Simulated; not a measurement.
Crystal: SnP.

```xyz
2
Lattice="0.0000 2.7793 2.7793 2.7793 0.0000 2.7793 2.7793 2.7793 0.0000" Properties=species:S:1:pos:R:3 pbc="T T T"
Sn    2.7793    2.7793    2.7793
P     0.0000    0.0000    0.0000
```

The cell comes from a database or a generator and needn't be the stable form of this composition.

* Program: an electronic-structure code
* Task: single point
* Functional: PBE
* Potentials or basis: all-electron LAPW, scalar-relativistic
* Cutoff: 191 eV (chosen from the basis error)
* Basis error allowed: 0.001 eV/atom
* k mesh: 8 × 8 × 8
* Occupations: fermi-dirac, width 0.05 eV
* Spin: no spin polarisation

On this cell: pressure 1.3 GPa; largest force zero by symmetry; band gap on the k mesh none (metal or under the smearing width).

The same run follows on a disturbed copy (atoms moved at random, drawn with an rms of 0.05 Å):

```
CELL_PARAMETERS angstrom
0.00000 2.77934 2.77934
2.77934 0.00000 2.77934
2.77934 2.77934 0.00000
ATOMIC_POSITIONS crystal
Sn 0.50049 0.49695 0.49559
P 0.98547 0.02026 0.00592
```

**Question.** What changes?

**Answer.** The energy (extrapolated to zero smearing) moves by +3.8 meV/atom; pressure 1.6 GPa; largest force 0.163 eV/Å; band gap on the k mesh none (metal or under the smearing width).

Forces on the atoms (eV/Å):
```
Sn   0.158 -0.019  0.034
P   -0.158  0.019 -0.034
```

Stress tensor (GPa, compression positive):
```
 2.34 -0.03  0.05
-0.03  1.21 -0.01
 0.05 -0.01  1.26
```

Run times: of two timed runs behind this (PBE single point; inputs of 2 atoms), the shorter took 3.2 s of wall time and the longer 32 s, on one thread of Intel Xeon 6975P-C (Granite Rapids). Launch command: `dft run input.yaml --threads 1 --pin off --max-ram 2560MiB --backend cpu --events-out ev --progress --plain --runs-dir out`. The hosts were shared with other jobs. The program was a development build.
